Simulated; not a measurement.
Orbital-resolved density of states of LiPd

```xyz
2
Lattice="2.7670 0.0000 0.0000 -1.3835 2.3963 0.0000 0.0000 0.0000 4.1490" Properties=species:S:1:pos:R:3 pbc="T T T"
Li    1.3835    0.7988    0.0000
Pd    0.0000    0.0000    2.0745
```

Atoms are numbered in the order listed.

The cell is COD entry 1540314, as deposited and not checked against the literature; nothing was relaxed.

Spin polarisation is left out, and whether a magnetic state lies lower isn't shown here.

All numbers below come from an electronic-structure code, DFT, PBEsol, all-electron LAPW, scalar-relativistic.

Numerical set-up: a Γ-centred 14×14×8 k mesh, Fermi–Dirac smearing of 0.05 eV, basis error target 0.25 meV/atom, no spin polarisation.

States per eV for one atom of each kind, in 0.4 eV bins named by their centres, from the Fermi level, projected on a minimal set of Löwdin-orthogonalised atomic shells; orbitals are real harmonics on the Cartesian axes, equal curves share a column, and empty bins are left out, as is all above 6.6 eV, near the top of the computed bands.

Pd2 4d:

```
# E all dz2 dxz=dyz dx2-y2=dxy
-5.9 0.01 0.01 0.00 0.00
-5.5 0.05 0.04 0.00 0.00
-5.1 0.06 0.05 0.00 0.00
-4.7 0.38 0.07 0.00 0.16
-4.3 1.45 0.12 0.01 0.66
-3.9 1.65 0.13 0.34 0.42
-3.5 4.00 0.67 1.22 0.44
-3.1 1.46 0.32 0.27 0.30
-2.7 2.90 1.15 0.32 0.56
-2.3 3.20 1.13 0.47 0.56
-1.9 2.93 0.79 0.70 0.37
-1.5 2.75 0.23 1.00 0.26
-1.1 1.80 0.04 0.52 0.36
-0.7 0.62 0.02 0.02 0.28
-0.3 0.55 0.02 0.02 0.24
0.1 0.27 0.02 0.02 0.10
0.5 0.19 0.02 0.02 0.06
0.9 0.16 0.02 0.02 0.05
1.3 0.13 0.02 0.01 0.04
1.7 0.09 0.02 0.01 0.03
2.1 0.07 0.01 0.01 0.02
2.5 0.05 0.01 0.01 0.01
2.9 0.03 0.01 0.00 0.01
3.3 0.02 0.01 0.00 0.00
3.7 0.02 0.01 0.00 0.01
4.1 0.03 0.01 0.00 0.01
4.5 0.02 0.01 0.00 0.00
4.9 0.01 0.00 0.00 0.00
6.5 0.01 0.00 0.00 0.00
```

Li1 2s:

```
# E all
-5.9 0.03
-5.5 0.12
-5.1 0.14
-4.7 0.18
-4.3 0.26
-3.9 0.14
-3.5 0.29
-3.1 0.19
-2.7 0.19
-2.3 0.17
-1.9 0.13
-1.5 0.06
-1.1 0.11
-0.7 0.09
-0.3 0.10
0.1 0.16
0.5 0.22
0.9 0.27
1.3 0.28
1.7 0.24
2.1 0.18
2.5 0.13
2.9 0.07
3.3 0.05
3.7 0.07
4.1 0.10
4.5 0.04
4.9 0.01
6.1 0.02
6.5 0.06
```

Time and hardware: the run behind this (2 atoms in its input) took 53 s (wall time) on one thread of Arm Neoverse V1, with a peak memory of 0.46 GiB. Launch command: `dft run input.yaml --threads 1 --pin off --max-ram 3072MiB --backend cpu --events-out ev --progress --plain --runs-dir out`. The host was shared, so the time is rough. The program was a development build.
